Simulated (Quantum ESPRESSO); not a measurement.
# SiC: electronic dielectric constant by level of theory

It takes space group F-43m (No. 216, cubic). The conventional cell has a = 4.358 Å, b = 4.358 Å, c = 4.358 Å, α = 90.00°, β = 90.00°, γ = 90.00°. Si (site symmetry -43m) has 4 C at 1.89 Å as nearest neighbours. Around C (site symmetry -43m) lie 4 Si at 1.89 Å.

| rung | level | program and potentials | cutoff (eV) | k mesh | task | core time | chip | electronic dielectric constant | miss | notes |
| --- | --- | --- | --- | --- | --- | --- | --- | --- | --- | --- |
| LDA | LDA | Quantum ESPRESSO, GBRV 1.5 LDA | 612 | 8 × 8 × 8, shifted | dielectric tensor | 40 s | Arm Neoverse V1 | 6.97 | +6.9 % | - |
| GGA | WC | Quantum ESPRESSO, GBRV 1.5 PBE | 612 | 8 × 8 × 8, shifted | dielectric tensor | 40 s | Arm Neoverse V1 | (a) | ? | potentials made for PBE |
| GGA | PBEsol | Quantum ESPRESSO, GBRV 1.5 PBEsol | 612 | 8 × 8 × 8, shifted | dielectric tensor | 41 s | Arm Neoverse V1 | 7.04 | +8.0 % | - |
| GGA | PBE | Quantum ESPRESSO, GBRV 1.5 PBE | 612 | 8 × 8 × 8, shifted | dielectric tensor | 43 s | Arm Neoverse V1 | 6.94 | +6.4 % | - |
| GGA | BLYP | Quantum ESPRESSO, GBRV 1.5 PBE | 612 | 8 × 8 × 8, shifted | dielectric tensor | 43 s | Arm Neoverse V1 | 6.67 | +2.3 % | potentials made for PBE |
| GGA | AM05 | Quantum ESPRESSO, GBRV 1.5 PBE | 612 | 8 × 8 × 8, shifted | dielectric tensor | 44 s | Arm Neoverse V1 | 7.09 | +8.7 % | potentials made for PBE |
| GGA | WC | Quantum ESPRESSO, GBRV 1.5 PBE | 612 | 6 × 6 × 6, shifted | phonons | 53 s | Arm Neoverse V2 | 7.07 | +8.4 % | potentials made for PBE; cell relaxed first (10.39 Å³/atom) |
| GGA | PBE | Quantum ESPRESSO, unnamed-code NC SR PBE | 1116 | 6 × 6 × 6, shifted | phonons | 82 s | Intel Xeon 6975P-C Granite Rapids | (b) | ? | - |

Times are single runs on shared hosts and different chips, so they are rough; meshes, cutoffs and the tasks' sizes weigh on the time. All rows: no spin polarisation. The cell comes from a database and isn't always the measured one. Meshes differ between rows, which moves values too. All levels ran on this one cell, unrelaxed unless noted. Meshes are those of the run's cell of 2 atoms unless a note names another. Misses use the values as printed. Runs on faulty files, with rough fits or with known faults for this quantity aren't shown. No row holds spin-orbit coupling.

Measured: 6.52 at 300 K (a printed reference work). The runs are for a static lattice.

**Question.** Estimate the values left out from the other rows.

**Answer.** (a) 7.05, miss +8.1 %; (b) 6.95, miss +6.6 %.

Quantum ESPRESSO was version 7.5.
